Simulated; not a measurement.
## Li3TaO4: Li jump into a vacancy

These are results of DFT PBE, scalar-relativistic, plane waves, PAW, not measurements. Cutoff 420 eV, Γ-centred 4×4×4 k-points, Gaussian smearing of 0.05 eV. Spin–orbit coupling is left out, which can shift energies with elements as heavy as these. No spin polarisation.

The perfect supercell:

```
Li Ta O
1.0
    -2.05861   -2.05861    4.37061
    -2.05861   -2.05861   -4.37061
     4.11722   -4.11722    0.00000
Li Ta O
6 2 8
Direct
  0.00000 0.00000 0.50000
  0.50000 0.50000 0.00000
  0.50000 0.00000 0.75000
  0.00000 0.50000 0.25000
  0.50000 0.00000 0.25000
  0.00000 0.50000 0.75000
  0.50000 0.50000 0.50000
  0.00000 0.00000 0.00000
  0.25000 0.25000 0.75000
  0.75000 0.75000 0.25000
  0.27913 0.72087 0.50000
  0.77913 0.22087 0.00000
  0.25000 0.25000 0.25000
  0.75000 0.75000 0.75000
  0.72087 0.27913 0.50000
  0.22087 0.77913 0.00000
```

Atom 1 (Li) is removed, leaving a vacancy of charge -1 (uniform background), and atom 3 jumps 3.00 Å into it. The vacancy and the half-way point are each relaxed at fixed cell, keeping their symmetry. The supercell is small, and one in 6 of its Li atoms is missing.

(1) How high does the half-way point lie?

Results:

(1) Symmetry doesn't hold the atom half-way in this supercell: it slides off along the path as the atoms relax and falls back to its own site, so this start gives no barrier.

Cost: 2 runs of about 10 core-minutes in all, on Arm Neoverse V1 (shared hosts).